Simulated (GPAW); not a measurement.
Crystal: CdS (Greenockite).

```
Cd S
1.0
     4.15000    0.00000    0.00000
    -2.07500    3.59401    0.00000
     0.00000    0.00000    6.73700
Cd S
2 2
Direct
  0.66667 0.33333 0.50000
  0.33333 0.66667 0.00000
  0.66667 0.33333 0.87500
  0.33333 0.66667 0.37500
```

| Property | Result |
| --- | --- |
| Program | GPAW 26.7.0 |
| Task | relaxation of cell and atoms |
| Functional | BP86 |
| Potentials or basis | PAW data sets generated in the run's folder for this functional |
| Cutoff | 600 eV |
| Basis | pw |
| k mesh | 5 × 5 × 3 |
| Occupations | fermi-dirac, width 0.05 eV |
| Spin | no spin polarisation |

At the start: pressure 2.0 GPa; volume 25.12 Å³/atom.

Task: Where does the relaxation end?

Result: Over 6 steps the energy falls by 5.9 meV/atom and the volume is 26.02 Å³/atom (+3.6 %); space group P6_3mc (No. 186, to 0.05 Å).

The path:
| step | energy change (eV) | largest force (eV/Å) | pressure (GPa) | volume (Å³) |
| --- | --- | --- | --- | --- |
| 1 | 0.0000 | 0.0626 | 2.02 | 100.48 |
| 2 | -0.0044 | 0.0503 | 1.81 | 100.82 |
| 3 | -0.0231 | 0.0285 | 0.17 | 103.71 |
| 4 | -0.0233 | 0.0281 | 0.06 | 103.92 |
| 5 | -0.0234 | 0.0223 | 0.00 | 104.03 |
| 6 | -0.0235 | 0.0094 | -0.04 | 104.09 |

Final structure:
```cif
data_structure
_symmetry_space_group_name_H-M 'P 1'
_symmetry_Int_Tables_number 1
_cell_length_a 4.1954
_cell_length_b 4.1954
_cell_length_c 6.8289
_cell_angle_alpha 90.000
_cell_angle_beta 90.000
_cell_angle_gamma 120.000
_cell_volume 104.09
loop_
_atom_site_label
_atom_site_type_symbol
_atom_site_fract_x
_atom_site_fract_y
_atom_site_fract_z
_atom_site_occupancy
Cd1 Cd 0.66667 0.33333 0.49916 1
Cd2 Cd 0.33333 0.66667 0.99916 1
S1 S 0.66667 0.33333 0.87584 1
S2 S 0.33333 0.66667 0.37584 1
```

Caveat: the real-space grid changes only in steps as the cell moves.

The BP86 cell relaxation behind this (4 atoms in its input) took 2 min on one thread of Arm Neoverse V2. The host was shared with other jobs.
